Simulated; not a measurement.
**Calculated ⁸⁷Sr NMR of the central transition for SrTa2O6**

Cell: an entry of the Crystallography Open Database (COD), taken as it stands.

```cif
data_SrTa2O6
_symmetry_space_group_name_H-M 'Pnma'
_symmetry_Int_Tables_number 62
_cell_length_a 11.0130
_cell_length_b 7.6320
_cell_length_c 5.6210
_cell_angle_alpha 90.000
_cell_angle_beta 90.000
_cell_angle_gamma 90.000
loop_
_atom_site_label
_atom_site_type_symbol
_atom_site_symmetry_multiplicity
_atom_site_Wyckoff_symbol
_atom_site_fract_x
_atom_site_fract_y
_atom_site_fract_z
Sr Sr 4 c 0.9613 0.2500 0.4623
Ta Ta 8 d 0.1426 0.0042 0.0362
O13 O 4 c 0.3570 0.2500 0.4690
O17 O 8 d 0.2150 0.5490 0.3590
O25 O 8 d 0.9750 0.5330 0.2200
O33 O 4 c 0.3710 0.7500 0.6410
```

One atom of each set is listed.

Computed with an electronic-structure code: DFT, PBE, plane waves and PAW, scalar-relativistic, 420 eV cutoff, Γ-centred 2×3×4 k-points, Fermi–Dirac smearing 0.02 eV.

⁸⁷Sr has I = 9/2 and Q = 305.0 mb (Pyykkö 2018); at 9.4 T its Larmor frequency is ν₀ = 17.4 MHz. Only the quadrupole interaction is simulated: positions count from each site's isotropic chemical shift, and shift anisotropy, dipolar and J coupling are left out.

Simulated pattern of one Sr site (static powder, Gaussian broadening 40 kHz):

(offset (kHz), height): (-891.5, 0), (-855.1, 1), (-818.7, 21), (-782.2, 64), (-745.8, 87), (-709.4, 100), (-673.0, 75), (-636.6, 60), (-600.2, 52), (-563.7, 47), (-527.3, 44), (-490.9, 41), (-454.5, 39), (-418.1, 38), (-381.7, 37), (-345.2, 36), (-308.8, 35), (-272.4, 34), (-236.0, 34), (-199.6, 33), (-163.2, 33), (-126.7, 33), (-90.3, 33), (-53.9, 33), (-17.5, 32), (18.9, 27), (55.3, 26), (91.8, 27), (128.2, 28), (164.6, 29), (201.0, 31), (237.4, 34), (273.8, 37), (310.3, 42), (346.7, 51), (383.1, 74), (419.5, 86), (455.9, 26), (492.3, 1), (528.8, 0)

Problem. Which |C_Q| and η does the pattern imply?

Solution. The pattern spans 1256 kHz before broadening and its centre of gravity is at -229 kHz, which fixes P_Q; the places of the horns and steps fix η. That gives P_Q = 53.5 MHz, |C_Q| = 53.5 MHz and η = 0.06. The sign of C_Q can't be read from the pattern.

At this cell the PBE pressure is 6 GPa, so with PBE the cell would grow if it were relaxed. The largest force is 0.5 eV/Å, so the atoms aren't at the calculated equilibrium and relaxing them would move these values. Without spin–orbit coupling (the program notes it for Sr) the gradients can shift by some per cent, and by up to a factor of two, as the program warns.

The run behind this (36 atoms in its input) took 35 s on one thread of AMD EPYC 9R45 (Zen 5). Command: `dft run input.yaml --threads 1 --pin off --max-ram 3072MiB --backend cpu --events-out ev --progress --plain --runs-dir out`. The host was shared, and the program was a development build.
